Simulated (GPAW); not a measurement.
Runs of GPAW 26.7.0 on CsI. It takes space group Pm-3m (No. 221, cubic). Conventional cell: a = 4.567 Å, b = 4.567 Å, c = 4.567 Å, α = 90.00°, β = 90.00°, γ = 90.00°. Around Cs (site symmetry m-3m) lie 8 I at 3.95 Å. I (site symmetry m-3m) has 8 Cs at 3.95 Å as nearest neighbours. 

| level | potentials or basis | gap on the mesh (eV) | pressure (GPa) | relaxed volume (Å³/atom) |
| --- | --- | --- | --- | --- |
| RPBE | the program's PAW data sets (release 1.2.1) made for this functional, pw | 3.67 | 0.0 | 57.82 |
| revPBE | the program's PAW data sets (release 1.2.1) made for this functional, pw | 3.71 | 0.0 | 55.99 |
| PBEsol | PAW data sets generated in the run's folder for this functional, pw | (a) | 0.0 | 45.85 |
| LDA | the program's PAW data sets (release 1.2.1) made for this functional, pw | (c) | -0.1 | 42.96 |
| AM05 | PAW data sets generated in the run's folder for this functional, pw | (b) | 0.0 | 49.29 |

Alike in all rows: task relaxation of cell and atoms; no spin polarisation; cell relaxed; k mesh 5 × 5 × 5; cutoff (eV) 600; smearing fermi-dirac 0.05 eV.

Problem. Fill in the values left out.

Solution. (a) 3.89; (b) 3.83; (c) 3.87.

Caveats: the real-space grid changes only in steps as the cell moves; spin-orbit coupling is left out, which moves the levels of the heavy elements; an odd mesh through Γ misses points on the zone boundary, where band edges often lie; the volume moved by over 15 % at a fixed basis, so the end points are rough (some runs).

A k mesh can miss the band edges, and the runs leave out spin-orbit coupling on Cs, I.

Wall time of the runs with 2 atoms in the input: LDA cell relaxation, 22 s; PBEsol cell relaxation, 23 s; AM05 cell relaxation, 24 s; revPBE cell relaxation, 30 s; RPBE cell relaxation, 38 s. They ran on one thread of Arm Neoverse V2. Each time covers all that its run computed. The hosts were shared with other jobs, which can slow a run.
